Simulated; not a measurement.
A surface is cut from this relaxed crystal of TaN:

```cif
data_structure
_symmetry_space_group_name_H-M 'P 1'
_symmetry_Int_Tables_number 1
_cell_length_a 3.1088
_cell_length_b 3.1088
_cell_length_c 3.1088
_cell_angle_alpha 60.000
_cell_angle_beta 60.000
_cell_angle_gamma 60.000
_cell_volume 21.25
loop_
_atom_site_label
_atom_site_type_symbol
_atom_site_fract_x
_atom_site_fract_y
_atom_site_fract_z
_atom_site_occupancy
Ta1 Ta 0.50000 0.50000 0.50000 1
N1 N 0.00000 0.00000 0.00000 1
```

Miller indices refer to the conventional cell of Fm-3m (No. 225), a = 4.397 Å, b = 4.397 Å, c = 4.397 Å, α = 90.00°, β = 90.00°, γ = 90.00°.

These are results of DFT r2SCAN, scalar-relativistic, plane waves, PAW, not measurements. Cutoff 500 eV, Gaussian smearing of 0.10 eV, no spin polarisation. A dipole correction acts along the normal.

The work function read from the bulk's Fermi level differs by 0.53 eV, so the slab's middle doesn't match the bulk reference (too thin, or relaxed to another structure or magnetic state).

A relaxed slab with low-index faces, about a nanometre thick, has these properties:

For this slab, the surface energy (mean of both faces) is 0.62 J/m² and the work function is 2.97 eV.

**Question.** Which low-index plane was cut, and which atoms end it?

**Answer.** The (100) plane, with TaN in the top plane and TaN in the bottom one as cut, before relaxation. The planes from bottom to top: TaN, TaN, TaN, TaN, TaN, TaN.

Spin-orbit coupling is left out, which matters for the bands of heavy elements.

The reference crystal is the rock-salt form of TaN, which isn't its usual structure.

Wall-clock times, where recorded: r2SCAN single point (2 runs, 2 to 12 atoms), 7.6 to 27 s each on one thread of AMD EPYC 9R45 (Zen 5); r2SCAN cell relaxation (2 atoms), 24 s on one thread of Arm Neoverse V1; r2SCAN relaxation (12 atoms), 3.5 min on one thread of AMD EPYC 9R45 (Zen 5). The times give a sense of scale, and aren't a controlled comparison. The hosts were shared, so the times are rough. The program was a development build.
